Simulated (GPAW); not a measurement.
# CdS (Greenockite) (P6_3mc) in GPAW: notebook, part 2 of 2

GPAW 26.7.0. Earlier steps stand in the parts before.

### Step 4. Relaxation of cell and atoms, BLYP

File run.py:

```python
from ase.filters import FrechetCellFilter
from ase.io import read, write
from ase.optimize import LBFGS
from gpaw import GPAW, PW, setup_paths

setup_paths.insert(0, '.')

atoms = read('CdS.cif')

calc = GPAW(mode=PW(600),
            xc='BLYP',
            kpts={'size': (5, 5, 3), 'gamma': True},
            occupations={'name': 'fermi-dirac', 'width': 0.05},
            nbands=31,
            convergence={'density': 1e-06, 'energy': 1e-06, 'eigenstates': 1e-10},
            eigensolver='davidson',
            maxiter=150,
            txt='gpaw.txt')
atoms.calc = calc
opt = LBFGS(FrechetCellFilter(atoms), trajectory='relax.traj', logfile='-')
done = opt.run(fmax=0.02, steps=40)
calc.write('gs.gpw')
write('result.traj', atoms)
print('Converged:', done)
print('Cell:', atoms.cell.cellpar().round(4))
print('Volume:', round(atoms.get_volume(), 4))
print(atoms.get_scaled_positions().round(5))
```

File CdS.cif:

```cif
data_CdS
_cell_length_a 4.15000000
_cell_length_b 4.15000000
_cell_length_c 6.73700000
_cell_angle_alpha 90.00000000
_cell_angle_beta 90.00000000
_cell_angle_gamma 120.00000000
_space_group_name_H-M_alt 'P6_3mc'
_space_group_name_Hall 'P 6c -2c'
_space_group_IT_number 186
loop_
_space_group_symop_operation_xyz
'x,y,z'
'x-y,x,z+1/2'
'-y,x-y,z'
'-x,-y,z+1/2'
'-x+y,-x,z'
'y,-x+y,z+1/2'
'y,x,z+1/2'
'x,x-y,z'
'x-y,-y,z+1/2'
'-y,-x,z'
'-x,-x+y,z+1/2'
'-x+y,y,z'
loop_
_atom_site_label
_atom_site_type_symbol
_atom_site_symmetry_multiplicity
_atom_site_Wyckoff_symbol
_atom_site_fract_x
_atom_site_fract_y
_atom_site_fract_z
_atom_site_occupancy
Cd1 Cd 2 b 0.6666666667 0.3333333333 0.5000000000 1
S1 S 2 b 0.6666666667 0.3333333333 0.8750000000 1
```

Potentials or basis: PAW data sets generated in the run's folder for this functional, pw.

On the command line:

```sh
> gpaw-setup -f BLYP Cd S
> OMP_NUM_THREADS=1 python run.py
```

gpaw.txt:

```text
__  _  _
 | _ |_)|_||  |
 |__||  | ||/\| - 26.7.0

Input parameters:
  mode=PW(ecut=600.0),
  convergence={'density': 1e-06, 'energy': 1e-06, 'eigenstates': 1e-10},
  eigensolver=Davidson(niter=2),
  kpts=MonkhorstPack(size=(5, 5, 3), gamma=True),
  maxiter=150,
  nbands=31,
  occupations=Occupations(name='fermi-dirac', width=0.05),
  xc=XC(name='BLYP')

Diagonalizing LCAO Hamiltonian
Converting LCAO to pw mode

            S

            Cd
        S

        Cd

Atoms  # Å, Bohr magnetons
|   | symbol |        x |        y |        z |    initial magnetic moments |
|---|--------|----------|----------|----------|-----------------------------|
| 0 |     Cd | 2.075000 | 1.198002 | 3.368500 | ( 0.0000,  0.0000,  0.0000) |
| 1 |     Cd | 0.000000 | 2.396004 | 0.000000 | ( 0.0000,  0.0000,  0.0000) |
| 2 |      S | 2.075000 | 1.198002 | 5.894875 | ( 0.0000,  0.0000,  0.0000) |
| 3 |      S | 0.000000 | 2.396004 | 2.526375 | ( 0.0000,  0.0000,  0.0000) |

Unit cell  # Å
| periodic |         x |        y |        z |  lengths |     angles |
|----------|-----------|----------|----------|----------|------------|
|      yes |  4.150000 | 0.000000 | 0.000000 | 4.150000 |  90.000000 |
|      yes | -2.075000 | 3.594005 | 0.000000 | 4.150000 |  90.000000 |
|      yes |  0.000000 | 0.000000 | 6.737000 | 6.737000 | 120.000000 |
[... 143 lines left out ...]
SCF iterations
|iter     | |      energy | eigst |  dens |
|---------|-|-------------|-------|-------|
|iter:   1| |  -11.671194 | -0.35 |       |
|iter:   2| |  -11.419879 | -1.81 | -1.09 |
|iter:   3| |  -10.539024 | -1.34 | -1.13 |
|iter:   4| |  -10.515532 | -3.04 | -1.71 |
|iter:   5| |  -10.514960 | -3.74 | -2.10 |
|iter:   6| |  -10.515150 | -4.60 | -2.69 |
|iter:   7| |  -10.515168 | -5.57 | -3.55 |
|iter:   8| |  -10.515171c| -6.25 | -4.03 |
|iter:   9| |  -10.515171c| -7.10 | -4.75 |
|iter:  10| |  -10.515171c| -7.91 | -5.19 |
|iter:  11| |  -10.515171c| -8.61 | -5.42 |
|iter:  12| |  -10.515171c| -9.38 | -5.81 |
|iter:  13| |  -10.515171c|-10.26c| -6.42c|
[... 48 lines left out ...]
Stress tensor  # eV/Ang^3
|         x |         y |         z |
|-----------|-----------|-----------|
| -0.029865 |  0.000000 | -0.000000 |
|  0.000000 | -0.029865 | -0.000000 |
| -0.000000 | -0.000000 | -0.034632 |

[... 273 lines left out ...]
|      yes | -0.000000 |  0.000000 |  6.934070 | 6.934070 | 120.000000 |

Number of symmetries: 6
Symmetry operations  # r_c * U_cc + t_c -> r_c
|   | kind |            matrix            |
|---|------|------------------------------|
| 0 |  σ   |  1, 1, 0,  0,-1, 0,  0, 0, 1 |
| 1 |  E   |  1, 0, 0,  0, 1, 0,  0, 0, 1 |
| 2 |  C3  |  0, 1, 0, -1,-1, 0,  0, 0, 1 |
| 3 |  σ   |  0,-1, 0, -1, 0, 0,  0, 0, 1 |
| 4 |  σ   | -1, 0, 0,  1, 1, 0,  0, 0, 1 |
| 5 |  C3  | -1,-1, 0,  1, 0, 0,  0, 0, 1 |
[... 196 lines left out ...]
Stress tensor  # eV/Ang^3
|         x |         y |         z |
|-----------|-----------|-----------|
| -0.002980 |  0.000000 |  0.000000 |
|  0.000000 | -0.002980 |  0.000000 |
|  0.000000 |  0.000000 | -0.002230 |

Forces  # eV/Ang
|        x |       y |        z |
|----------|---------|----------|
|  0.00000 | 0.00000 |  0.02758 |  # Cd   0
|  0.00000 | 0.00000 |  0.02759 |  # Cd   1
|  0.00000 | 0.00000 | -0.02740 |  # S    2
| -0.00000 | 0.00000 | -0.02741 |  # S    3

Interpolating wave functions to new cell
[... 8 lines left out ...]
Atoms  # Å, Bohr magnetons
|   | symbol |        x |        y |         z |    initial magnetic moments |
|---|--------|----------|----------|-----------|-----------------------------|
| 0 |     Cd | 2.133247 | 1.231630 |  3.469017 | ( 0.0000,  0.0000,  0.0000) |
| 1 |     Cd | 0.000000 | 2.463261 | -0.007705 | ( 0.0000,  0.0000,  0.0000) |
| 2 |      S | 2.133247 | 1.231630 |  6.091990 | ( 0.0000,  0.0000,  0.0000) |
| 3 |      S | 0.000000 | 2.463261 |  2.615270 | ( 0.0000,  0.0000,  0.0000) |

Unit cell  # Å
| periodic |         x |         y |         z |  lengths |     angles |
|----------|-----------|-----------|-----------|----------|------------|
|      yes |  4.266493 | -0.000000 | -0.000000 | 4.266493 |  90.000000 |
|      yes | -2.133247 |  3.694891 |  0.000000 | 4.266493 |  90.000000 |
|      yes | -0.000000 |  0.000000 |  6.953443 | 6.953443 | 120.000000 |

Number of symmetries: 6
Symmetry operations  # r_c * U_cc + t_c -> r_c
|   | kind |            matrix            |
|---|------|------------------------------|
| 0 |  σ   |  1, 1, 0,  0,-1, 0,  0, 0, 1 |
| 1 |  E   |  1, 0, 0,  0, 1, 0,  0, 0, 1 |
| 2 |  C3  |  0, 1, 0, -1,-1, 0,  0, 0, 1 |
| 3 |  σ   |  0,-1, 0, -1, 0, 0,  0, 0, 1 |
| 4 |  σ   | -1, 0, 0,  1, 1, 0,  0, 0, 1 |
| 5 |  C3  | -1,-1, 0,  1, 0, 0,  0, 0, 1 |
[... 436 lines left out ...]
Stress tensor  # eV/Ang^3
|         x |         y |         z |
|-----------|-----------|-----------|
| -0.000282 | -0.000000 | -0.000000 |
|  0.000000 | -0.000282 |  0.000000 |
|  0.000000 |  0.000000 |  0.000438 |

Forces  # eV/Ang
|        x |       y |        z |
|----------|---------|----------|
| -0.00000 | 0.00000 |  0.02546 |  # Cd   0
|  0.00000 | 0.00000 |  0.02546 |  # Cd   1
| -0.00000 | 0.00000 | -0.02532 |  # S    2
| -0.00000 | 0.00000 | -0.02532 |  # S    3

Interpolating wave functions to new cell
[... 222 lines left out ...]
Gap: 0.889 eV
Transition (v -> c):
  (s=0, k=0, n=17, [0.00, 0.00, 0.00]) -> (s=0, k=0, n=18, [0.00, 0.00, 0.00])
No difference between direct/indirect transitions

Stress tensor  # eV/Ang^3
|         x |         y |        z |
|-----------|-----------|----------|
|  0.000116 | -0.000000 | 0.000000 |
| -0.000000 |  0.000116 | 0.000000 |
|  0.000000 | -0.000000 | 0.000459 |

Forces  # eV/Ang
|        x |        y |        z |
|----------|----------|----------|
|  0.00000 |  0.00000 |  0.01674 |  # Cd   0
|  0.00000 |  0.00000 |  0.01675 |  # Cd   1
| -0.00000 |  0.00000 | -0.01658 |  # S    2
|  0.00000 | -0.00000 | -0.01659 |  # S    3

# Writing to gs.gpw (mode='')
```

stdout:

```text
Step          Energy          fmax
LBFGS:    0      -10.515172        0.869974
LBFGS:    1      -10.541075        0.771761
LBFGS:    2      -10.651672        0.081018
LBFGS:    3      -10.653214        0.029772
LBFGS:    4      -10.653326        0.026285
LBFGS:    5      -10.653445        0.017293
Converged: True
Cell: [  4.2698   4.2698   6.9572  90.      90.     120.    ]
Volume: 109.8438
[[0.66667 0.33333 0.49911]
 [0.33333 0.66667 0.99911]
 [0.66667 0.33333 0.87589]
 [0.33333 0.66667 0.37589]]
```

What came out:

* Free energy: -10.6534 eV
* Relaxed volume: 27.46 Å³/atom
* Relaxed cell: a = 4.270 Å, b = 4.270 Å, c = 6.957 Å, α = 90.00°, β = 90.00°, γ = 120.00°
* Space group after relaxing (to 0.05 Å): P6_3mc (No. 186)
* Energy gained by relaxing: 34.6 meV/atom
* Ionic steps: 6
* Pressure after relaxing: 0.0 GPa
* Largest force after relaxing: 0.017 eV/Å
* Band gap on the k mesh: 0.89 eV, direct

Forces on the atoms (eV/Å):
```
Cd   0.000  0.000  0.017
Cd   0.000  0.000  0.017
S    0.000  0.000 -0.017
S    0.000  0.000 -0.017
```

Step by step:
| step | energy change (eV) | largest force (eV/Å) | pressure (GPa) | volume (Å³) |
| --- | --- | --- | --- | --- |
| 1 | 0.0000 | 0.0620 | 5.04 | 100.48 |
| 2 | -0.0259 | 0.0480 | 4.47 | 101.34 |
| 3 | -0.1365 | 0.0276 | 0.44 | 108.75 |
| 4 | -0.1380 | 0.0288 | 0.06 | 109.62 |
| 5 | -0.1382 | 0.0255 | 0.01 | 109.74 |
| 6 | -0.1383 | 0.0167 | -0.04 | 109.84 |

Final structure:
```
CELL_PARAMETERS angstrom
4.26979 0.00000 0.00000
-2.13490 3.69775 0.00000
0.00000 0.00000 6.95716
ATOMIC_POSITIONS crystal
Cd 0.66667 0.33333 0.49911
Cd 0.33333 0.66667 0.99911
S 0.66667 0.33333 0.87589
S 0.33333 0.66667 0.37589
```

Caveat: the real-space grid changes only in steps as the cell moves. Zero-point motion and thermal expansion aren't in these numbers.

### Step 5. Relaxation of cell and atoms, r2SCAN+D3(BJ)

File run.py:

```python
from ase.calculators.mixing import SumCalculator
from ase.filters import FrechetCellFilter
from ase.io import read, write
from ase.optimize import FIRE
from dftd3.ase import DFTD3
from gpaw import GPAW, PW

atoms = read('POSCAR')

calc = GPAW(mode=PW(600),
            xc='MGGA_X_R2SCAN+MGGA_C_R2SCAN',
            kpts={'size': (5, 5, 3), 'gamma': True},
            occupations={'name': 'fermi-dirac', 'width': 0.05},
            nbands=31,
            convergence={'density': 1e-05, 'energy': 1e-05},
            maxiter=150,
            txt='gpaw.txt')
atoms.calc = SumCalculator([calc, DFTD3(method='r2scan', damping='d3bj')])
opt = FIRE(FrechetCellFilter(atoms), trajectory='relax.traj', logfile='-')
done = opt.run(fmax=0.05, steps=100)
calc.write('gs.gpw')
write('result.traj', atoms)
print('Converged:', done)
print('Cell:', atoms.cell.cellpar().round(4))
print('Volume:', round(atoms.get_volume(), 4))
print(atoms.get_scaled_positions().round(5))
```

File POSCAR:

```
CdS
1.0
    4.1500000000      0.0000000000      0.0000000000
   -2.0750000000      3.5940054257      0.0000000000
    0.0000000000      0.0000000000      6.7370000000
Cd S
2 2
Direct
    0.6666666667      0.3333333333      0.5000000000
    0.3333333333      0.6666666667      0.0000000000
    0.6666666667      0.3333333333      0.8750000000
    0.3333333333      0.6666666667      0.3750000000
```

Potentials or basis: GPAW PAW data sets (gpaw-data 1.2.1), pw.

On the command line:

```sh
> OMP_NUM_THREADS=1 python run.py
```

It converged, with:

- Free energy: -49.2592 eV
- Relaxed volume: 25.06 Å³/atom
- Relaxed cell: a = 4.145 Å, b = 4.145 Å, c = 6.737 Å, α = 90.00°, β = 90.00°, γ = 120.00°
- Space group after relaxing (to 0.05 Å): P6_3mc (No. 186)
- Energy gained by relaxing: 0.3 meV/atom
- Ionic steps: 4
- Pressure after relaxing: -0.2 GPa
- Largest force after relaxing: 0.022 eV/Å
- Band gap on the k mesh: 1.63 eV, direct
- Dispersion energy per atom: -0.146 eV

Forces in eV/Å, atoms in the order of the input:
```
Cd   0.000  0.000 -0.022
Cd   0.000  0.000 -0.022
S    0.000  0.000  0.022
S    0.000  0.000  0.022
```

Stress tensor (GPa, compression positive):
```
-0.27  0.00  0.00
 0.00 -0.27  0.00
 0.00  0.00 -0.11
```

The path:
```
step  energy change (eV)  largest force (eV/Å)  pressure (GPa)  volume (Å³)
   1              0.0000                0.0690           -0.36       100.48
   2             -0.0003                0.0603           -0.33       100.44
   3             -0.0008                0.0439           -0.28       100.36
   4             -0.0012                0.0223           -0.21       100.24
```

Final structure:
```
CELL_PARAMETERS angstrom
4.14506 0.00000 0.00000
-2.07253 3.58972 0.00000
0.00000 0.00000 6.73698
ATOMIC_POSITIONS crystal
Cd 0.66667 0.33333 0.49945
Cd 0.33333 0.66667 0.99945
S 0.66667 0.33333 0.87554
S 0.33333 0.66667 0.37554
```

Levels at points of the mesh, in eV from the valence-band top:
```csv
k point,band 14,band 15,band 16,band 17,band 18,band 19,band 20,band 21,band 22,band 23
"(0.00, 0.00, 0.00)",-0.77,-0.77,-0.05,0.00,0.00,1.63,3.22,6.94,6.94,7.27
```

Caveat: the real-space grid changes only in steps as the cell moves; the PAW data sets were made with another functional, which shifts forces and pressure a little. r2SCAN opens gaps a little over a GGA but as a rule still falls short of measured ones.

### Step 6. Single point, PBE

File run.py:

```python
from ase import Atoms
from ase.dft.bandgap import bandgap
from ase.io import write
from ase.units import GPa
from gpaw import GPAW, PW

atoms = Atoms(['Cd', 'Cd', 'S', 'S'],
              cell=[[4.15, 0.0, 0.0],
                    [-2.075, 3.5940054257, 0.0],
                    [0.0, 0.0, 6.737]],
              scaled_positions=[[0.6666666667, 0.3333333333, 0.5],
                                [0.3333333333, 0.6666666667, 0.0],
                                [0.6666666667, 0.3333333333, 0.875],
                                [0.3333333333, 0.6666666667, 0.375]],
              pbc=True)

calc = GPAW(mode=PW(600),
            xc='PBE',
            kpts={'size': (7, 7, 4), 'gamma': True},
            occupations={'name': 'methfessel-paxton', 'order': 0, 'width': 0.013000000000000001},
            nbands=31,
            convergence={'density': 1e-05, 'energy': 1e-05},
            maxiter=150,
            txt='gpaw.txt')
atoms.calc = calc
energy = atoms.get_potential_energy()
forces = atoms.get_forces()
stress = atoms.get_stress()
calc.write('gs.gpw')
write('result.traj', atoms)
print(f'Energy: {energy:.6f} eV')
print('Forces (eV/A):')
print(forces.round(4))
print('Stress (GPa):', (stress / GPa).round(3))
print('Fermi level:', round(calc.get_fermi_level(), 4), 'eV')
print(f'Gap: {bandgap(calc)[0]:.4f} eV, direct: {bandgap(calc, direct=True)[0]:.4f} eV')
```

Potentials or basis: GPAW PAW data sets (gpaw-data 1.2.1), pw.

On the command line:

```sh
> OMP_NUM_THREADS=1 python run.py
```

gpaw.txt:

```text
__  _  _
 | _ |_)|_||  |
 |__||  | ||/\| - 26.7.0

Input parameters:
  mode=PW(ecut=600.0),
  convergence={'density': 1e-05, 'energy': 1e-05},
  kpts=MonkhorstPack(size=(7, 7, 4), gamma=True),
  maxiter=150,
  nbands=31,
  occupations=Occupations(name='methfessel-paxton', order=0, width=0.013000000000000001),
  xc=XC(name='PBE')

Diagonalizing LCAO Hamiltonian
Converting LCAO to pw mode

            S

            Cd
        S

        Cd

Atoms  # Å, Bohr magnetons
|   | symbol |         x |        y |        z |    initial magnetic moments |
|---|--------|-----------|----------|----------|-----------------------------|
| 0 |     Cd |  2.075000 | 1.198002 | 3.368500 | ( 0.0000,  0.0000,  0.0000) |
| 1 |     Cd | -0.000000 | 2.396004 | 0.000000 | ( 0.0000,  0.0000,  0.0000) |
| 2 |      S |  2.075000 | 1.198002 | 5.894875 | ( 0.0000,  0.0000,  0.0000) |
| 3 |      S | -0.000000 | 2.396004 | 2.526375 | ( 0.0000,  0.0000,  0.0000) |

Unit cell  # Å
[... 166 lines left out ...]
Energy contributions:
  Kinetic:          37.011610
  Coulomb:         -33.548933
  Zero:              0.289945
  External:          0.000000
  Xc:              -16.431855
  Entropy:          -0.000000
  Spinorbit:         0.000000
  ----------------------------
  Free energy:     -12.679234
  Extrapolated:    -12.679234

dipole moment: (-0.000000, -0.000021, -18.993700)  # |e|*Ang

Fermi level: 3.619
Eigenvalues  # (at kpt = [0.000, 0.000, 0.000])
| band index |      eig [eV] | occ [0-2] |
|------------|---------------|-----------|
|          0 |        -8.851 |     2.000 |
|        ... |               |           |
|         10 |        -3.654 |     2.000 |
|         11 |        -3.320 |     2.000 |
|         12 |        -0.883 |     2.000 |
|         13 |         2.699 |     2.000 |
|         14 |         2.699 |     2.000 |
|         15 |         3.419 |     2.000 |
[... 8 lines left out ...]
|         24 |        10.993 |     0.000 |
|         25 |        11.129 |     0.000 |
|        ... |               |           |
|         30 |        14.988 |     0.000 |

Gap: 1.177 eV
Transition (v -> c):
  (s=0, k=0, n=17, [0.00, 0.00, 0.00]) -> (s=0, k=0, n=18, [0.00, 0.00, 0.00])
No difference between direct/indirect transitions

Forces  # eV/Ang
|        x |        y |        z |
|----------|----------|----------|
| -0.00000 | -0.00000 | -0.06686 |  # Cd   0
| -0.00000 |  0.00000 | -0.06740 |  # Cd   1
| -0.00000 |  0.00000 |  0.06680 |  # S    2
| -0.00000 |  0.00000 |  0.06744 |  # S    3

Stress tensor  # eV/Ang^3
|         x |         y |         z |
|-----------|-----------|-----------|
| -0.010039 |  0.000000 | -0.000000 |
|  0.000000 | -0.010039 |  0.000000 |
| -0.000000 |  0.000000 | -0.014059 |

# Writing to gs.gpw (mode='')
```

What came out:

```yaml
Free_energy: -12.6792 eV
Pressure: 1.8 GPa
Largest_force: 0.067 eV/Å
Band_gap_on_the_k_mesh: 1.18 eV, direct
```

Forces on the atoms (eV/Å):
```
Cd   0.000  0.000 -0.067
Cd   0.000  0.000 -0.067
S    0.000  0.000  0.067
S    0.000  0.000  0.067
```

### Step 7. The runs side by side

| task | level | potentials or basis | cell | k mesh | smearing | eigensolver | optimizer | fmax | max steps | gap on the mesh (eV) | pressure (GPa) | relaxed volume (Å³/atom) | largest force (eV/Å) |
| --- | --- | --- | --- | --- | --- | --- | --- | --- | --- | --- | --- | --- | --- |
| relaxation of cell and atoms | revTPSS+D3 | GPAW PAW data sets (gpaw-data 1.2.1), pw | relaxed | 5 × 5 × 3 | fermi-dirac 0.05 eV | davidson | BFGS | 0.02 eV/Å | 60 | 1.42 | 0.1 | 24.10 | - |
| relaxation of cell and atoms | BLYP | PAW data sets generated in the run's folder for this functional, pw | relaxed | 5 × 5 × 3 | fermi-dirac 0.05 eV | davidson | LBFGS | 0.02 eV/Å | 40 | 0.89 | 0.0 | 27.46 | 0.02 |
| relaxation of cell and atoms | r2SCAN+D3(BJ) | GPAW PAW data sets (gpaw-data 1.2.1), pw | relaxed | 5 × 5 × 3 | fermi-dirac 0.05 eV | - | FIRE | 0.05 eV/Å | 100 | 1.63 | -0.2 | 25.06 | 0.02 |
| single point | PBE | GPAW PAW data sets (gpaw-data 1.2.1), pw | as given | 7 × 7 × 4 | gaussian 0.013 eV | - | - | - | - | 1.18 | 1.8 | - | 0.07 |

Alike in all rows: no spin polarisation; cutoff (eV) 600.

Caveats: the real-space grid changes only in steps as the cell moves (some runs); the PAW data sets were made with another functional, which shifts forces and pressure a little (some runs).

Absolute energies hang on the potentials; compare differences alone.

### Step 8. How close it comes

Step 6. A measured gap of CdS is 2.5809 eV (quoted in “Isotope dependence of band-gap energy”, 2008, arxiv:0807.2152); the calculated 1.18 eV misses it by -1.40 eV. So large a miss can be the level of theory's own, or it may mean another phase, state or a wrong row. Spin-orbit coupling on Cd is left out. The value is that of PBE, without temperature or zero-point motion. Semilocal functionals fall short of measured gaps as a rule.
